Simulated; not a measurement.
A 12-atom cell of ReSe2 (P-1) from a materials database, relaxed with r2SCAN+rVV10. It is triclinic, P-1 (No. 2); conventional cell a = 6.607 Å, b = 6.730 Å, c = 6.810 Å, α = 91.8°, β = 104.8°, γ = 118.9°, 21.01 Å³ an atom. Re has 6 Se at 2.43–2.64 Å and 2 Re at 2.84–2.87 Å; Re has 6 Se at 2.47–2.60 Å and 3 Re at 2.73–2.87 Å; Se has 3 Re at 2.47 Å; Se has 3 Re at 2.43–2.54 Å; Se has 3 Re at 2.49–2.64 Å; Se has 3 Re at 2.58–2.60 Å.

```cif
data_structure
_symmetry_space_group_name_H-M 'P 1'
_symmetry_Int_Tables_number 1
_cell_length_a 6.6068
_cell_length_b 6.7304
_cell_length_c 6.8105
_cell_angle_alpha 91.804
_cell_angle_beta 104.777
_cell_angle_gamma 118.869
_cell_volume 252.12
loop_
_atom_site_label
_atom_site_type_symbol
_atom_site_fract_x
_atom_site_fract_y
_atom_site_fract_z
_atom_site_occupancy
Re1 Re 0.06463 0.31570 0.49193 1
Re2 Re 0.93537 0.68430 0.50807 1
Re3 Re 0.48723 0.29148 0.49716 1
Re4 Re 0.51277 0.70852 0.50284 1
Se1 Se 0.24925 0.38258 0.21014 1
Se2 Se 0.75075 0.61742 0.78986 1
Se3 Se 0.72229 0.34014 0.24319 1
Se4 Se 0.27771 0.65986 0.75681 1
Se5 Se 0.22545 0.10891 0.72044 1
Se6 Se 0.77455 0.89109 0.27956 1
Se7 Se 0.75383 0.13554 0.69380 1
Se8 Se 0.24617 0.86446 0.30620 1
```

4 runs of the program on this cell differ in the functional (and in the settings that go with it). Levels are in eV from each run's valence top; v1 is the last filled band, c1 the first empty one.

Run A, mean stress -1.3 GPa (compression positive):

| point | v5 | v3 | v1 | c1 | c2 | c3 |
| --- | --- | --- | --- | --- | --- | --- |
| Γ | -1.04 | -0.33 | -0.11 | 1.78 | 2.44 | 2.60 |
| X | -1.31 | -0.62 | -0.49 | 1.97 | 1.98 | 2.09 |
| Y | -0.74 | -0.55 | -0.06 | 1.63 | 2.41 | 2.42 |

Run B, mean stress -1.3 GPa (compression positive):

| point | v5 | v3 | v1 | c1 | c2 | c3 |
| --- | --- | --- | --- | --- | --- | --- |
| Γ | -1.07 | -0.36 | -0.13 | 2.44 | 3.12 | 3.29 |
| X | -1.35 | -0.65 | -0.52 | 2.65 | 2.66 | 2.76 |
| Y | -0.77 | -0.57 | -0.07 | 2.28 | 3.09 | 3.11 |

Run C, mean stress +1.3 GPa (compression positive):

| point | v5 | v3 | v1 | c1 | c2 | c3 |
| --- | --- | --- | --- | --- | --- | --- |
| Γ | -0.99 | -0.32 | -0.13 | 1.35 | 1.93 | 2.06 |
| X | -1.21 | -0.62 | -0.43 | 1.51 | 1.51 | 1.61 |
| Y | -0.70 | -0.51 | -0.03 | 1.20 | 1.90 | 1.90 |

Run D, mean stress -3.8 GPa (compression positive):

| point | v5 | v3 | v1 | c1 | c2 | c3 |
| --- | --- | --- | --- | --- | --- | --- |
| Γ | -0.96 | -0.32 | -0.12 | 1.21 | 1.75 | 1.89 |
| X | -1.20 | -0.61 | -0.45 | 1.31 | 1.32 | 1.44 |
| Y | -0.70 | -0.54 | -0.07 | 1.05 | 1.73 | 1.75 |

Question: Match the runs to LDA, r2SCAN, HSE06, PBE0.

Answer: A is HSE06, B is PBE0, C is r2SCAN, D is LDA. In order of the gap: LDA 1.05, r2SCAN 1.20, HSE06 1.63, PBE0 2.28 eV.

No spin polarisation and no zero-point or thermal motion.

No spin-orbit coupling is included; it can move band edges with weight on the heavy atoms by tenths of an eV.

The program warns that its thresholds are loose for a hybrid's stress.

The meshes of the hybrids are coarse, so their gaps aren't converged to the digits shown.

Run times: 7 timed runs behind this (inputs of 12 atoms) took 30 s to 8.9 min of wall time each (median 1.9 min), on 4 threads of Arm Neoverse V1. Of these: LDA single point, 30 s; PBE band structure, 38 s; r2SCAN single point, 70 s; r2SCAN+rVV10 relaxation, 4.7 min; PBE0 single point, 8.9 min; HSE06 single point, 8.9 min. Launch command: `dft run input.yaml --threads 4 --pin off --max-ram 7372MiB --backend cpu --events-out ev --progress --plain --runs-dir out`. The times give a sense of scale, and aren't a controlled comparison. The hosts were shared with other jobs. The program was a development build.
